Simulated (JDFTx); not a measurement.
Input of a JDFTx 1.7.0 (patched build) run:

The input NbRu.in:

```
lattice \
    6.0168879808     0.0000000000     0.0000000000 \
    0.0000000000     6.0168879808     0.0000000000 \
    0.0000000000     0.0000000000     6.0168879808
coords-type Lattice
ion Ru     0.5035880000     0.5082400000     0.5094450000 1
ion Nb     0.0084900000    -0.0000960000     0.0009510000 1

ion-species pseudo/Ru.upf
ion-species pseudo/Nb.upf
elec-cutoff 42 336
elec-ex-corr gga-PBEsol
kpoint-folding 8 8 8
elec-smearing Fermi 0.0018374661
elec-n-bands 21
electronic-SCF nIterations 100 energyDiffThreshold 1e-09
electronic-minimize nIterations 30 energyDiffThreshold 1e-7
converge-empty-states yes
forces-output-coords Cartesian

dump-name run.$VAR
dump End Ecomponents EigStats BandEigs Kpoints Forces Stress
```

Potentials or basis: PseudoDojo-SR-PBEsol-0.4.1-standard with smoothed tails.

The run is started by

```bash
$ jdftx -c 1 -i NbRu.in -o NbRu.out
```

Estimate the pressure.

-9.3 GPa.

Predict the largest force.

0.071 eV/Å.

Predict the band gap on the k mesh.

none (metal or under the smearing width).

Forces in eV/Å, atoms in the order of the input:
```
Ru   0.027 -0.046 -0.047
Nb  -0.027  0.046  0.047
```

Run time: the PBEsol single point behind this (2 atoms in its input) took 5.7 min of wall time on one thread of Intel Xeon 6975P-C (Granite Rapids). The host was shared with other jobs, which can slow a run.
